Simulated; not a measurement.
Structure: an 8-atom cell of RbTe (Pbam) from a materials database, at its r2SCAN minimum. Around Rb lie 1 Rb at 3.62 Å and 8 Te at 3.71–3.98 Å; around Te lie 1 Te at 2.83 Å and 8 Rb at 3.71–3.98 Å.

Space group Pbam (No. 55). a = 5.890 Å, b = 11.190 Å, c = 4.889 Å, α = 90.00°, β = 90.00°, γ = 90.00°
```
atom  site  symmetry       x       y       z
  Rb    4h       ..m  0.6715  0.8656  0.5000
  Te    4g       ..m  0.1414  0.8977  0.0000
```

The questions ask for values computed with a plane-wave code on this geometry. (Simulation; no magnetic order is allowed.)

Given (4×2×6 mesh): PBE gives an indirect gap of 0.86 eV, from Γ to Γ–X (0.40 of the way from Γ); the least direct gap is 0.95 eV at Γ–X (0.30 of the way from Γ).

Problem. How does the gap change from PBE to PBE+SOC (4×2×6)?

Solution. With PBE+SOC the valence top lies at Γ and the conduction bottom at Γ–X (0.39 of the way from Γ), 0.82 eV higher; the smallest vertical gap, at Γ–X (0.30 of the way from Γ), is 0.90 eV. The gap differs by -0.04 eV from PBE's.

Problem. Estimate the gap with r2SCAN on 4×2×6.

Solution. With r2SCAN the valence top lies at Γ and the conduction bottom at Γ–X (0.39 of the way from Γ), 1.16 eV higher; the smallest vertical gap, at Γ–X (0.30 of the way from Γ), is 1.24 eV. The gap differs by +0.29 eV from PBE's.

Problem. Estimate the gap with HSE06 on 4×2×4.

Solution. With HSE06 the valence top lies at Γ and the conduction bottom at Γ–X (0.39 of the way from Γ), 1.62 eV higher; the smallest vertical gap, at Γ–X (0.30 of the way from Γ), is 1.71 eV. The gap differs by +0.75 eV from PBE's.

Problem. How does the gap change from PBE to PBE0 (4×2×4)?

Solution. PBE0 gives an indirect gap of 2.29 eV, from Γ to Γ–X (0.39 of the way from Γ); the least direct gap is 2.38 eV at Γ–X (0.30 of the way from Γ). The gap differs by +1.43 eV from PBE's.

Problem. What do these levels agree on?

Solution. r2SCAN covers 39 % of the step from PBE to HSE06, while HSE06 needs about 30 times r2SCAN's rough cost (on a coarser mesh). Spin-orbit coupling moves PBE's least or direct gap by up to 0.052 eV, so it is at the margin where a tenth of an eV counts. All these functionals give a gap of the same kind, indirect.

Only the levels marked +SOC include spin-orbit coupling.

Where an edge lies off the special points, it is a point of the mesh or the k point where a search put PBE's edge or least direct gap, reused for the other functionals, whose own edges may lie a little apart; PBE's own value is read along its path and can be a few hundredths of an eV high.

Run times: 7 timed runs behind this (inputs of 8 atoms) took 19 s to 11 min of wall time each (median 90 s), on 4 threads of Arm Neoverse V2. For example: r2SCAN single point, 19 s; PBE band structure, 19 s; PBE relaxation, 43 s; r2SCAN relaxation, 90 s; PBE0 single point, 10 min; HSE06 single point, 11 min. Launch command: `dft run input.yaml --threads 4 --pin off --max-ram 5529MiB --backend cpu --events-out ev --progress --plain --runs-dir out`. The times give a sense of scale, and aren't a controlled comparison. The hosts were shared, so the times are rough. The program was a development build.
